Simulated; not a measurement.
# Fixed-spin-moment curve of GdFeC₂ (Amm2)

```
Gd Fe C
1.0
     3.69569    0.00000    0.00000
     0.00000    2.27622    2.99267
     0.00000   -2.27622    2.99267
Gd Fe C
1 1 2
Cartesian
  0.0000 0.0000 5.9477
  1.8478 0.0000 2.3384
  1.8478 -0.7015 4.1916
  1.8478 0.7015 4.1916
```

The geometry is a structure from the Materials Project, held fixed and not relaxed.

Settings: PBEsol, 9×9×9 k mesh, Fermi–Dirac smearing of 0.05 eV. PAW means the program on its default frozen-core files; LAPW is all-electron LAPW. Site moments are integrated in spheres about the atoms, whose radii differ between the methods. Start moments of the first PAW run (μB): Gd1 7, Fe2 -3.

The total moment M of the cell is held by giving each spin its own Fermi level. Half their difference over μB is the field that would hold M, so μB·B = dF/dM. Energies count from each method's free run. The held moment starts on the atoms that carry the free run's moments.

The free PAW run: Site moments (μB): Gd1 6.87, Fe2 -0.96, C3 0.00, C4 0.00. Cell moment 5.96 μB.

| M (μB/cell) | ΔF PAW (meV/cell) | ΔF LAPW (meV/cell) | B, PAW (T) | largest site moment, PAW (μB) | pressure, PAW (GPa) |
| --- | --- | --- | --- | --- | --- |
| 5.07 | +133.3 | +131.6 | -5437 | 6.83 | -4.8 |
| 6.56 | +30.7 | – | +1138 | 6.87 | -8.0 |
| 7.15 | +55.9 | – | +223 | 6.85 | -8.1 |
| 8.05 | ? | – | ? | 6.84 | -6.7 |

Question: Give the missing entry: row "8.05", column "ΔF PAW (meV/cell)".

Answer: +52.2.

Question: Give the missing entry: row "8.05", column "B, PAW (T)".

Answer: +415.

Against an unpolarised PAW run, spin polarisation gains 1841.1 meV per atom; the pressure goes from -12.0 to -7.1 GPa.

Separate runs put a uniform field on the spins (g = 2):

```csv
field (T),M PAW (μB/cell),M LAPW (μB/cell)
300,6.025,6.023
600,6.097,–
```

The PAW files were made with PBE; the program remakes their cores once for the run's functional and then keeps them frozen. Without U a semilocal functional puts the f levels too near the Fermi level, which can change moments and the order of magnetic states; site and cell moments are spin moments. Spin–orbit coupling is left out although heavy atoms are present. In at least one run the program's final test of stability wasn't made or came to no verdict. With open f shells a run can end in a state that isn't the lowest. None of this fixes the real material's magnetic order: only patterns that fit the cell were computed, without spin fluctuations and on one mesh and smearing, with a functional that can overstate moments. Left out because they would open the f shell, whose fillings are many: PAW, total moment held at 0 μB; PAW, total moment held at 1.49 μB; LAPW, total moment held at 1.49 μB; PAW, total moment held at 2.98 μB; and 1 more. Left out because it may lie on a higher state: LAPW, total moment held at 0 μB. Left out because it didn't converge or finish: LAPW, field of 600 T on the spins.

Time and hardware: 11 timed runs behind this (inputs of 4 atoms) took 13 s to 7.7 min of wall time each (median 36 s), on 2 threads of AMD EPYC 7R43 (Zen 3). Launch command: `dft run input.yaml --threads 2 --pin off --max-ram 6144MiB --backend cpu --events-out ev --progress --plain --runs-dir out`. The hosts were shared with other jobs. The program was a development build.
